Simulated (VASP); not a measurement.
# BaO (P6_3/mmc) in VASP: further runs

The runs below take BaO through single point, with PBE.

Program: VASP 6.6.1. These are calculated values, not measurements. Logs are shortened: lines on timing, memory, paths and dates and some standing lists are left out, and cuts for length are marked.

### 1 The crystal as given

It takes space group P6_3/mmc (No. 194, hexagonal). Conventional cell: a = 3.819 Å, b = 3.819 Å, c = 6.654 Å, α = 90.00°, β = 90.00°, γ = 120.00°. Ba (site symmetry -6m2) is surrounded by 6 O at 2.76 Å. O (site symmetry -3m) is surrounded by 6 Ba at 2.76 Å.

The cell comes from a database or a generator and needn't be the stable form of this composition.

### 2 Single point, PBE

Contents of INCAR:

```
ALGO = Fast ; EDIFF = 1E-7
ENCUT = 520 ; GGA = PE
ISIF = 2 ; ISMEAR = 1
LASPH = True ; LCHARG = True
LELF = True ; LREAL = False
LVHAR = True ; LWAVE = False
NBANDS = 24 ; NELM = 100
PREC = Accurate ; SIGMA = 0.02
```

Contents of KPOINTS:

```
k-points
0
Gamma
  5 5 3
```

Contents of POSCAR:

```
BaO
1.0
    3.8186330000      0.0000000000      0.0000000000
   -1.9093170000      3.3070340000      0.0000000000
    0.0000000000      0.0000000000      6.6541990000
Ba O
2 2
Direct
    0.3333333333      0.6666666667      0.2500000000
    0.6666666667      0.3333333333      0.7500000000
    0.0000000000      0.0000000000      0.5000000000
    0.0000000000      0.0000000000      0.0000000000
```

Potentials or basis: VASP PAW PBE potentials, release 64 (Ba_sv, O).

Started as:

```
$ cat potpaw_PBE.64/Ba_sv/POTCAR potpaw_PBE.64/O/POTCAR > POTCAR
$ mpirun -np 1 vasp_std > vasp.out
```

OUTCAR:

```text
EDIFF = 1E-7
   ENCUT = 520
   GGA = PE
   ISIF = 2
   ISMEAR = 1
   LASPH = True
   LREAL = False
   NELM = 100
   PREC = Accurate

 ion  position               nearest neighbor table
   1  0.333  0.667  0.250-   3 2.76   4 2.76   3 2.76   4 2.76   3 2.76   4 2.76   2 3.99   2 3.99
                             2 3.99   2 3.99   2 3.99   2 3.99
   2  0.667  0.333  0.750-   3 2.76   4 2.76   3 2.76   4 2.76   3 2.76   4 2.76   1 3.99   1 3.99
                             1 3.99   1 3.99   1 3.99   1 3.99
   3  0.000  0.000  0.500-   2 2.76   1 2.76   2 2.76   1 2.76   2 2.76   1 2.76
   4  0.000  0.000  0.000-   2 2.76   1 2.76   2 2.76   1 2.76   2 2.76   1 2.76

  LATTYP: Found a hexagonal cell.
 ALAT       =     3.8186330000
 C/A-ratio  =     1.7425604922

  Lattice vectors:

 A1 = (   3.8186330000,   0.0000000000,   0.0000000000)
 A2 = (  -1.9093170000,   3.3070340000,   0.0000000000)
 A3 = (   0.0000000000,   0.0000000000,   6.6541990000)

Analysis of symmetry for initial positions (statically):
=====================================================================
 Subroutine PRICEL returns:
 Original cell was already a primitive cell.

 Routine SETGRP: Setting up the symmetry group for a
 hexagonal supercell.

 Subroutine GETGRP returns: Found 24 space group operations
 (whereof 12 operations were pure point group operations)
 out of a pool of 24 trial point group operations.

The static configuration has the point symmetry D_3d.
 The point group associated with its full space group is D_6h.

Analysis of symmetry for dynamics (positions and initial velocities):
=====================================================================
 Subroutine PRICEL returns:
 Original cell was already a primitive cell.

 Routine SETGRP: Setting up the symmetry group for a
 hexagonal supercell.

 Subroutine GETGRP returns: Found 24 space group operations
 (whereof 12 operations were pure point group operations)
 out of a pool of 24 trial point group operations.

The dynamic configuration has the point symmetry D_3d.
 The point group associated with its full space group is D_6h.

 Subroutine INISYM returns: Found 24 space group operations
 (whereof 12 operations are pure point group operations),
 and found     1 'primitive' translations

----------------------------------------------------------------------------------------

[... 80 lines left out ...]
   NELM   =    100;   NELMIN=  2; NELMDL= -5     # of ELM steps
   EDIFF  = 0.1E-06   stopping-criterion for ELM
   LREAL  =      F    real-space projection
   EDIFFG = 0.1E-05   stopping-criterion for IOM
   NSW    =      0    number of steps for IOM
   IBRION =     -1    ionic relax: 0-MD 1-quasi-New 2-CG
   NFREE  =      0    steps in history (QN), initial steepest desc. (CG)
   ISIF   =      2    stress and relaxation
   ISYM   =      2    0-nonsym 1-usesym 2-fastsym
   POTIM  = 0.5000    time-step for ionic-motion
   TEBEG  =    0.0;   TEEND  =   0.0 temperature during run
   PSTRESS=    0.0 pullay stress
   NELECT =      32.0000    total number of electrons
   NUPDOWN=      -1.0000    fix difference up-down
   EMIN   =  10.00;   EMAX   =-10.00  energy-range for DOS
   EFERMI =   0.00;   METHOD = LEGACY
   ISMEAR =     1;   SIGMA  =   0.02  broadening in eV -4-tet -1-fermi 0-gaus
   EFERMI_NEDOS =   21; number of points for ismear=-14 and -15
   IALGO  =     68    algorithm
   IMIX   =      4    mixing-type and parameters
     AMIX     =   0.40;   BMIX     =  1.00
     AMIX_MAG =   1.60;   BMIX_MAG =  1.00
  volume/ion in A,a.u.               =      21.01       141.77
  Fermi-wavevector in a.u.,A,eV,Ry     =   1.186617  2.242382 19.157830  1.408061
  Thomas-Fermi vector in A             =   2.322786
   LORBIT       =      0    0 simple, 1 ext, 2 COOP (PROOUT), +10 PAW based schemes
   GGA     = PE    functional components
   LHFCALC =     F    Hartree Fock is set to
   AEXX    =    0.0000 exact exchange contribution
   IVDW    =     0    specifies the selected vdW correction
   LEPSILON=     F    determine dielectric tensor
   LRPA    =     F    only Hartree local field effects (RPA)
 non-spin polarized calculation
 RMM-DIIS sequential band-by-band and
 Methfessel and Paxton  Order N= 1 SIGMA  =   0.02
  energy-cutoff  :      520.00
  volume of cell :       84.03
 maximum number of plane-waves:      2283
   NGX = 15   NGY = 15   NGZ = 25

 number of electron      32.0000006 magnetization

 Free energy of the ion-electron system (eV)
  ---------------------------------------------------
  ext. energy  EPLUGINS =         0.00000000
  ---------------------------------------------------
  free energy    TOTEN  =       -23.50594726 eV

  energy without entropy =      -23.50594726  energy(sigma->0) =      -23.50594726

 E-fermi :   2.1344     XC(G=0):  -9.6813

 val. band max:        2.0402459956   @ k =   0.0000   0.0000   0.0000
 cond. band min:       4.5401995975   @ k =   0.4000   0.0000   0.0000
 fundamental gap:      2.4999536019
 Fermi energy:         2.1344405576

 k-point     1 :       0.0000    0.0000    0.0000
  band No.  band energies     occupation
      1     -24.0193      2.00000
      2     -23.8021      2.00000
      3     -13.8065      2.00000
      4     -13.0810      2.00000
      5      -8.5550      2.00000
      6      -8.5423      2.00000
[... 259 lines left out ...]
     23      10.1831      0.00000
     24      10.4880      0.00000

------------------------ aborting loop because EDIFF is reached ----------------------------------------

  FORCE on cell =-STRESS in cart. coord.  units (eV):
  Direction    XX          YY          ZZ          XY          YZ          ZX
  --------------------------------------------------------------------------------------
  -------------------------------------------------------------------------------------
  Total        0.7428358      0.7428361      0.6541942     -0.0000001      0.0000000      0.0000000
  in kB       14.1631883     14.1631952     12.4731149     -0.0000021      0.0000000      0.0000000
  external PRESSURE =      13.5998328 kB  Pullay stress =       0.0000000 kB

 VOLUME and BASIS-vectors are now :
 -----------------------------------------------------------------------------
  energy-cutoff  :      520.00
  volume of cell :       84.03
      direct lattice vectors                 reciprocal lattice vectors
     3.818633000  0.000000000  0.000000000     0.261873817  0.151192921  0.000000000
    -1.909317000  3.307034000  0.000000000     0.000000000  0.302385763  0.000000000
     0.000000000  0.000000000  6.654199000     0.000000000  0.000000000  0.150281048

 POSITION                                       TOTAL-FORCE (eV/Angst)
 -----------------------------------------------------------------------------------
     -0.00000      2.20469      1.66355         0.000000      0.000000      0.000000
      1.90932      1.10234      4.99065         0.000000     -0.000000      0.000000
      0.00000      0.00000      3.32710        -0.000000     -0.000000      0.000000
      0.00000      0.00000      0.00000        -0.000000     -0.000000      0.000000
 -----------------------------------------------------------------------------------
    total drift:                               -0.000000      0.000000      0.000000

  FREE ENERGIE OF THE ION-ELECTRON SYSTEM (eV)
  ---------------------------------------------------
  free  energy   TOTEN  =       -23.5059472586 eV

  energy  without entropy=      -23.5059472586  energy(sigma->0) =      -23.50594726
```

OSZICAR:

```text
N       E                     dE             d eps       ncg     rms          rms(c)
DAV:   1     0.197574174564E+03    0.19757E+03   -0.15108E+04   480   0.122E+03
DAV:   2    -0.184983167343E+02   -0.21607E+03   -0.20350E+03   776   0.252E+02
DAV:   3    -0.286645208704E+02   -0.10166E+02   -0.10080E+02   592   0.554E+01
[... 14 lines left out ...]
RMM:  18    -0.235059462352E+02   -0.16407E-05   -0.14103E-05   696   0.104E-02    0.177E-03
RMM:  19    -0.235059468650E+02   -0.62978E-06   -0.54920E-06   623   0.703E-03    0.358E-04
RMM:  20    -0.235059470449E+02   -0.17983E-06   -0.22028E-06   519   0.318E-03    0.747E-04
RMM:  21    -0.235059471708E+02   -0.12590E-06   -0.92642E-07   450   0.219E-03    0.440E-04
RMM:  22    -0.235059472586E+02   -0.87803E-07   -0.42094E-07   418   0.168E-03
   1 F= -.23505947E+02 E0= -.23505947E+02  d E =0.758864E-12
```

stdout:

```text
POSCAR found type information on POSCAR BaO
 POSCAR found :  2 types and       4 ions
 scaLAPACK will be used
 LDA part: xc-table for (Slater+PW92), standard interpolation
 POSCAR, INCAR and KPOINTS ok, starting setup
 FFT: planning ... GRIDC
 FFT: planning ... GRID_SOFT
 FFT: planning ... GRID
 WAVECAR not read
 entering main loop
 num prob  num prob RMM:  20    -0.235059470449E+02   -0.17983E-06   -0.22028E-06   519   0.318E-03    0.747E-04
 num prob  num prob RMM:  22    -0.235059472586E+02   -0.87803E-07   -0.42094E-07   418   0.168E-03
```

Wall time 37 s (1 thread of Intel Xeon Platinum 8488C (Sapphire Rapids), shared host); peak memory 0.19 GiB.

What came out:

| Quantity | Value |
| --- | --- |
| Free energy | -23.5059 eV |
| Pressure | 1.4 GPa |
| Band gap on the k mesh | 2.50 eV, indirect (least direct gap 2.61 eV) |

Levels at points of the mesh, in eV from the valence-band top:
```
           k point  band 12  band 13  band 14  band 15  band 16  band 17  band 18  band 19  band 20  band 21
(0.00, 0.00, 0.00)    -1.00    -1.00    -0.86    -0.86     0.00     3.14     3.93     4.10     5.11     5.11
```

Caveat: spin-orbit coupling is left out, which moves the levels of the heavy elements; an odd mesh through Γ misses points on the zone boundary, where band edges often lie.

### 3 Single point, PBE

Contents of INCAR:

```
PREC     = Accurate       # precision mode
ENCUT    = 520            # plane-wave cutoff, eV
EDIFF    = 1E-6           # SCF threshold, eV
ISMEAR   = 1              # smearing method
SIGMA    = 0.02           # smearing width, eV
LREAL    = F              # projectors in reciprocal space
LASPH    = T              # aspherical terms in the spheres
NELM     = 100            # most SCF steps
ALGO     = Normal         # electronic algorithm
ISIF     = 2              # what is computed and relaxed
LWAVE    = F              # write WAVECAR
LCHARG   = T              # write CHGCAR
GGA      = PE             # functional
LELF     = T              # ELF
LVHAR    = T            
NBANDS   = 24             # bands
```

Contents of KPOINTS:

```
Automatic mesh
0
Gamma
  3 3 2
```

POSCAR is that of step 2.

Potentials or basis: VASP PAW PBE potentials, release 64 (Ba_sv, O).

Started as:

```
$ cat potpaw_PBE.64/Ba_sv/POTCAR potpaw_PBE.64/O/POTCAR > POTCAR
$ mpirun -np 1 vasp_std > vasp.out
```

OUTCAR:

```text
PREC = Accurate
   ENCUT = 520
   EDIFF = 1E-6
   ISMEAR = 1
   LREAL = F
   LASPH = T
   NELM = 100
   ISIF = 2
   GGA = PE

 ion  position               nearest neighbor table
   1  0.333  0.667  0.250-   3 2.76   4 2.76   3 2.76   4 2.76   3 2.76   4 2.76   2 3.99   2 3.99
                             2 3.99   2 3.99   2 3.99   2 3.99
   2  0.667  0.333  0.750-   3 2.76   4 2.76   3 2.76   4 2.76   3 2.76   4 2.76   1 3.99   1 3.99
                             1 3.99   1 3.99   1 3.99   1 3.99
   3  0.000  0.000  0.500-   2 2.76   1 2.76   2 2.76   1 2.76   2 2.76   1 2.76
   4  0.000  0.000  0.000-   2 2.76   1 2.76   2 2.76   1 2.76   2 2.76   1 2.76

  LATTYP: Found a hexagonal cell.
 ALAT       =     3.8186330000
 C/A-ratio  =     1.7425604922

  Lattice vectors:

 A1 = (   3.8186330000,   0.0000000000,   0.0000000000)
 A2 = (  -1.9093170000,   3.3070340000,   0.0000000000)
 A3 = (   0.0000000000,   0.0000000000,   6.6541990000)

Analysis of symmetry for initial positions (statically):
=====================================================================
 Subroutine PRICEL returns:
[... 158 lines left out ...]

 E-fermi :   2.0569     XC(G=0):  -9.6815

 val. band max:        2.0400452271   @ k =   0.0000   0.0000   0.0000
 cond. band min:       4.6946847425   @ k =   0.3333   0.0000   0.0000
 fundamental gap:      2.6546395154
 Fermi energy:         2.0568828715

 k-point     1 :       0.0000    0.0000    0.0000
  band No.  band energies     occupation
      1     -24.0220      2.00000
      2     -23.8049      2.00000
      3     -13.8056      2.00000
      4     -13.0798      2.00000
      5      -8.5577      2.00000
      6      -8.5444      2.00000
[... 151 lines left out ...]
     23      10.1321      0.00000
     24      10.1321      0.00000

------------------------ aborting loop because EDIFF is reached ----------------------------------------

  FORCE on cell =-STRESS in cart. coord.  units (eV):
  Direction    XX          YY          ZZ          XY          YZ          ZX
  --------------------------------------------------------------------------------------
  -------------------------------------------------------------------------------------
  Total        0.5583220      0.5583223      0.7252118     -0.0000001      0.0000000      0.0000000
  in kB       10.6451791     10.6451843     13.8271637     -0.0000016      0.0000000      0.0000000
  external PRESSURE =      11.7058424 kB  Pullay stress =       0.0000000 kB

 VOLUME and BASIS-vectors are now :
 -----------------------------------------------------------------------------
  energy-cutoff  :      520.00
  volume of cell :       84.03
      direct lattice vectors                 reciprocal lattice vectors
     3.818633000  0.000000000  0.000000000     0.261873817  0.151192921  0.000000000
    -1.909317000  3.307034000  0.000000000     0.000000000  0.302385763  0.000000000
     0.000000000  0.000000000  6.654199000     0.000000000  0.000000000  0.150281048

 POSITION                                       TOTAL-FORCE (eV/Angst)
 -----------------------------------------------------------------------------------
     -0.00000      2.20469      1.66355         0.000000     -0.000000      0.000000
      1.90932      1.10234      4.99065         0.000000      0.000000      0.000000
      0.00000      0.00000      3.32710        -0.000000      0.000000      0.000000
      0.00000      0.00000      0.00000        -0.000000      0.000000      0.000000
 -----------------------------------------------------------------------------------
    total drift:                               -0.000000      0.000000      0.000000

  FREE ENERGIE OF THE ION-ELECTRON SYSTEM (eV)
  ---------------------------------------------------
  free  energy   TOTEN  =       -23.5163412798 eV

  energy  without entropy=      -23.5164057010  energy(sigma->0) =      -23.51636275
```

OSZICAR:

```text
N       E                     dE             d eps       ncg     rms          rms(c)
DAV:   1     0.199555741937E+03    0.19956E+03   -0.15078E+04   288   0.121E+03
DAV:   2    -0.183971544816E+02   -0.21795E+03   -0.20899E+03   472   0.256E+02
DAV:   3    -0.286504087573E+02   -0.10253E+02   -0.10195E+02   384   0.558E+01
DAV:   4    -0.288259110499E+02   -0.17550E+00   -0.17572E+00   392   0.643E+00
DAV:   5    -0.288264675817E+02   -0.55653E-03   -0.55652E-03   384   0.422E-01    0.136E+01
DAV:   6    -0.238706455498E+02    0.49558E+01   -0.26302E+01   320   0.273E+01    0.920E+00
DAV:   7    -0.235609964004E+02    0.30965E+00   -0.23837E+00   336   0.827E+00    0.341E+00
DAV:   8    -0.235050035460E+02    0.55993E-01   -0.24001E-01   328   0.342E+00    0.123E+00
DAV:   9    -0.235130884160E+02   -0.80849E-02   -0.33383E-02   336   0.123E+00    0.287E-01
DAV:  10    -0.235162325720E+02   -0.31442E-02   -0.39922E-03   296   0.417E-01    0.808E-02
DAV:  11    -0.235163146562E+02   -0.82084E-04   -0.82664E-04   400   0.168E-01    0.166E-02
DAV:  12    -0.235163418791E+02   -0.27223E-04   -0.99225E-05   288   0.579E-02    0.142E-02
DAV:  13    -0.235163412798E+02    0.59932E-06   -0.37310E-06   336   0.121E-02
   1 F= -.23516341E+02 E0= -.23516363E+02  d E =0.644212E-04
```

stdout:

```text
POSCAR found type information on POSCAR BaO
 POSCAR found :  2 types and       4 ions
 scaLAPACK will be used
 LDA part: xc-table for (Slater+PW92), standard interpolation
 POSCAR, INCAR and KPOINTS ok, starting setup
 FFT: planning ... GRIDC
 FFT: planning ... GRID_SOFT
 FFT: planning ... GRID
 WAVECAR not read
 entering main loop
```

It took 14 s on 1 thread of Intel Xeon Platinum 8488C (Sapphire Rapids), shared host; peak memory 0.18 GiB.

What came out:

* Free energy: -23.5163 eV
* Pressure: 1.2 GPa
* Band gap on the k mesh: 2.65 eV, indirect (least direct gap 2.81 eV)

Levels at points of the mesh, in eV from the valence-band top:
```tsv
k point	band 14	band 15	band 16	band 17	band 18	band 19
(0.00, 0.00, 0.00)	-0.86	-0.86	0.00	3.14	3.93	4.10
(0.00, 0.00, 0.50)	-0.96	-0.96	-0.96	4.04	4.04	5.53
```

Caveat: the k mesh is coarse (spacing up to 0.63 Å⁻¹), so the values aren't converged; spin-orbit coupling is left out, which moves the levels of the heavy elements; an odd mesh through Γ misses points on the zone boundary, where band edges often lie.
